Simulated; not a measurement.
**Si: the effect of target pressure**

The system is Si.

```xyz
4
Lattice="3.8313 0.0000 0.0000 -1.9157 3.3180 0.0000 0.0000 0.0000 6.3326" Properties=species:S:1:pos:R:3 pbc="T T T"
Si    1.9157    1.1060    5.9336
Si    0.0000    2.2120    2.7673
Si    1.9157    1.1060    3.5653
Si    0.0000    2.2120    0.3990
```

This isn't the form of Si at room conditions, which is diamond.

Alike in all runs:

- Program: an electronic-structure code
- Task: relaxation of cell and atoms
- Functional: PBEsol
- Potentials or basis: all-electron LAPW, scalar-relativistic
- Basis error allowed: 0.002 eV/atom
- k mesh: 8 × 8 × 4
- Occupations: fermi-dirac, width 0.05 eV
- Spin: no spin polarisation

Each run relaxes the cell or the atoms first.

| target pressure | relaxed volume (Å³/atom) |
| --- | --- |
| 0 GPa | 20.02 |
| 5 GPa | 19.08 |
| 10 GPa | 18.32 |
| 20 GPa | ? |
| 30 GPa | 16.24 |

**Question.** What does the run with target pressure 20 GPa give?

**Answer.** Relaxed volume 17.14 Å³/atom.

Worked out: In Murnaghan's law V^(-B') rises as a straight line in P. The other rows fit best with B' = 3.7, V0 = 20.02 Å³/atom and B0 = 95 GPa, which gives 17.13 Å³/atom at 20 GPa, against the run's 17.14.

Caveats: the volume moved by over 15 % (some runs).

Timing: 5 timed runs behind this (PBEsol cell relaxation; inputs of 4 atoms) needed 7.4 to 12 s of wall time each (median 10 s), on 2 threads of Intel Xeon Platinum 8488C (Sapphire Rapids). Launch command: `dft run input.yaml --threads 2 --pin off --max-ram 8192MiB --backend cpu --events-out ev --progress --plain --runs-dir out`. The hosts were shared with other jobs. The program was a development build.
